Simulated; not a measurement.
# BaTiO$_{3}$ (Pm-3m), a vibration from a frozen displacement

The calculation used DFT PBE, scalar-relativistic, plane waves, PAW. Cutoff 420 eV, Γ-centred 8×8×8 k-points, Gaussian smearing of 0.05 eV. Spin–orbit coupling is left out, which matters for the heavy elements here. No spin polarisation. Energies are free energies at this smearing, counted from the undisturbed cell; pressure is positive in compression.

The starting cell (relaxed at this level; it needn't be the usual structure):

```
Ba Ti O
1.0
     4.01925    0.00000    0.00000
     0.00000    4.01925    0.00000
     0.00000    0.00000    4.01925
Ba Ti O
1 1 3
Direct
  0.50000 0.50000 0.50000
  0.00000 0.00000 0.00000
  0.50000 0.00000 0.00000
  0.00000 0.50000 0.00000
  0.00000 0.00000 0.50000
```

Atom 3 (O) is moved by x along the Cartesian unit vector (0.000, -0.707, -0.707); the cell and all other atoms stay fixed. The cell's volume is 64.93 Å³; the moved atoms weigh 15.999 u together and the others 217.192 u. Some rows repeat others by symmetry and weren't run.

| x (Å) | ΔE (meV/cell) | total force on the moved atoms along the move (eV/Å) | pressure (GPa) |
| --- | --- | --- | --- |
| -0.2000 | 107.12 | 1.0993 | 0.1608 |
| -0.1800 | 86.33 | 0.9798 | 0.1255 |
| -0.1600 | 67.91 | 0.8634 | 0.0958 |
| -0.1400 | 51.78 | 0.7495 | 0.0712 |
| -0.1200 | 37.91 | 0.6381 | 0.0511 |
| -0.1000 | 26.25 | 0.5285 | 0.0351 |
| -0.0800 | 16.76 | 0.4207 | 0.0226 |
| -0.0600 | 9.41 | 0.3144 | 0.0134 |
| -0.0400 | 4.18 | 0.2090 | 0.0070 |
| 0.0000 | 0.00 | 0.0000 | 0.0020 |
| 0.0400 | 4.18 | -0.2090 | 0.0070 |
| 0.0600 | 9.41 | -0.3144 | 0.0134 |
| 0.0800 | 16.76 | -0.4207 | 0.0226 |
| 0.1000 | 26.25 | -0.5285 | 0.0351 |
| 0.1200 | 37.91 | -0.6381 | 0.0511 |
| 0.1400 | 51.78 | -0.7495 | 0.0712 |
| 0.1600 | 67.91 | -0.8634 | 0.0958 |
| 0.1800 | 86.33 | -0.9798 | 0.1255 |
| 0.2000 | 107.12 | -1.0993 | 0.1608 |

Problem. What frequency belongs to this motion?

Solution. The force constant is k = −dF/dx = 5.226 eV/Å², from the parabola through x = -0.0400, 0 and 0.0400. In every cell the moved atoms swing against the rest, so the mass is μ = m₁m₂/(m₁ + m₂) = 14.901 u, and ν̃ = 521.5 cm⁻¹ × √(|k|/μ) = 309 cm⁻¹. The pattern needn't be a normal mode: ν̃² is then a weighted mean of the squared nonzero frequencies at the zone centre of this cell, taken without macroscopic field, so it lies between the lowest and the highest of them.

Problem. How far does the harmonic law reach?

Solution. At x = -0.200 Å, kx²/2 = 104.51 meV against the computed 107.12 meV (+2.5 %): the well is still close to harmonic there.

Problem. The pressure changes with x². What does that say about the frequency under compression?

Solution. With E = k(V)x²/2, k ∝ V^(−2γ) and x scaling with the cell as V^(1/3), P − P0 = −∂E/∂V = (2γ − 2/3) ΔE/V. At x = 0.0600 Å, V(P − P0) = 64.93 × 0.01132 / 160.2 eV = 4.59 meV and ΔE = 9.41 meV, so γ = 1/3 + V(P − P0)/(2ΔE) = 0.58. This is the Grüneisen parameter of the motion under uniform scaling of the cell: shrinking the cell evenly by 1 % in volume raises the frequency by about 0.58 %.

Many cubic perovskites lower their energy by tilts or polar distortions; a scan of this one displacement doesn't rule them out.

Cost: 10 runs of about 2.9 core-minutes in all, on Arm Neoverse V2 (shared hosts).

The oxygen sits in a single well, symmetric in the sign of the displacement and stiffening slightly towards its ends. The move is perpendicular to the Ti–O–Ti axis and points straight at one Ba neighbour, so the Ti–O bonds lengthen only at second order. The restoring force therefore probably owes much to short-range repulsion from the large Ba ion and the nearby oxygens, which also fits the slight hardening.

A positive curvature doesn't conflict with the well-known ferroelectricity of BaTiO$_{3}$. The polar instability is cooperative: Ti moves against the oxygens, helped by Ti 3d–O 2p hybridisation and long-range dipolar forces. Shifting one oxygen sublattice with Ti held fixed mixes that soft pattern with stiffer ones, so 309 cm⁻¹ can't be read as the soft-mode frequency.

The modest Grüneisen parameter of 0.58 suggests a partial cancellation, with closer Ba–O and O–O contacts stiffening the motion while compressed Ti–O bonds favour sideways buckling. It says nothing direct about how pressure affects the ferroelectric transition.
